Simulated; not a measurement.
PNO — electric field gradients

The cell is a computed structure from the Materials Project (it need not be an observed phase), taken as it stands.

```yaml
crystal:
  lattice:
    - [6.79316, -2.34210, 0.00000]
    - [6.79316, 2.34210, 0.00000]
    - [-5.53783, 0.00000, 6.89578]
  atoms:
    - { symbol: P, position: [0.98972, 0.00104, 0.74937] }
    - { symbol: P, position: [0.60684, 0.08008, 0.85032] }
    - { symbol: P, position: [0.08008, 0.60684, 0.35032] }
    - { symbol: P, position: [0.92646, 0.39710, 0.64923] }
    - { symbol: P, position: [0.39710, 0.92646, 0.14923] }
    - { symbol: P, position: [0.00104, 0.98972, 0.24937] }
    - { symbol: N, position: [0.69139, 0.15279, 0.77838] }
    - { symbol: N, position: [0.27697, 0.92411, 0.93613] }
    - { symbol: N, position: [0.09069, 0.71794, 0.56533] }
    - { symbol: N, position: [0.15279, 0.69139, 0.27838] }
    - { symbol: N, position: [0.92411, 0.27697, 0.43613] }
    - { symbol: N, position: [0.71794, 0.09069, 0.06533] }
    - { symbol: O, position: [0.86131, 0.29238, 0.71249] }
    - { symbol: O, position: [0.22936, 0.34037, 0.80468] }
    - { symbol: O, position: [0.34037, 0.22936, 0.30468] }
    - { symbol: O, position: [0.65642, 0.76502, 0.70406] }
    - { symbol: O, position: [0.76502, 0.65642, 0.20406] }
    - { symbol: O, position: [0.29238, 0.86131, 0.21249] }
```

Sites (sets of like atoms) are named by element and the number of their first atom in this list.

Level of theory: DFT, PBE, plane waves and PAW, scalar-relativistic, 420 eV cutoff, Γ-centred 6×6×4 k-points, Fermi–Dirac smearing 0.02 eV.

V_zz is the principal component of the electric field gradient with the largest magnitude, η = (V_xx − V_yy)/V_zz and C_Q = eQV_zz/h. Directions are in the Cartesian axes of the cell vectors above, for the atom listed; none is given where the gradient is under 0.02 or η is above 0.95.

Problem. What field gradients does the calculation give at each kind of site?

Solution. 

```csv
site,first atom,first shell,V_zz (10²¹ V/m²),η,"direction of V_zz (x, y, z)"
P1,1,"3 N at 1.57–1.59 Å, 1 O at 1.66 Å",7.93,0.24,0.74 0.66 -0.13
P2,2,"2 N at 1.54–1.55 Å, 2 O at 1.62–1.65 Å",-8.25,0.61,-0.66 -0.07 0.75
P4,4,"1 N at 1.54 Å, 3 O at 1.57–1.59 Å",-5.83,0.20,-0.16 0.26 0.95
N7,7,"2 P at 1.55–1.58 Å, angle 138°",6.48,0.55,0.92 -0.31 -0.22
N8,8,"2 P at 1.54–1.59 Å, angle 144°",6.84,0.13,-0.03 -0.34 0.94
N9,9,"2 P at 1.54–1.57 Å, angle 146°",6.70,0.30,-0.02 0.34 0.94
O13,13,"2 P at 1.57–1.66 Å, angle 147°",15.04,0.24,0.92 0.32 -0.24
O14,14,"2 P at 1.59–1.62 Å, angle 142°",14.80,0.37,-0.44 0.78 -0.45
O16,16,"2 P at 1.58–1.65 Å, angle 140°",15.04,0.39,0.43 0.80 0.43
```

At N7, N8, N9, O13, O14 and O16 V_zz runs parallel to the line that joins its two neighbours (within 4°) in each case. At P1 V_zz points along its one bond to O (within 6°). At P4 V_zz points along its one bond to N (within 6°).

The run took 64 s of wall time (64 s of CPU time) and 0.82 GiB at its peak, on 1 thread of Intel Xeon Platinum 8488C (Sapphire Rapids) (x86_64; 44 cores open to the job, memory cap 2.5 GiB, no GPU), a shared host with a load of 0.3 a core.
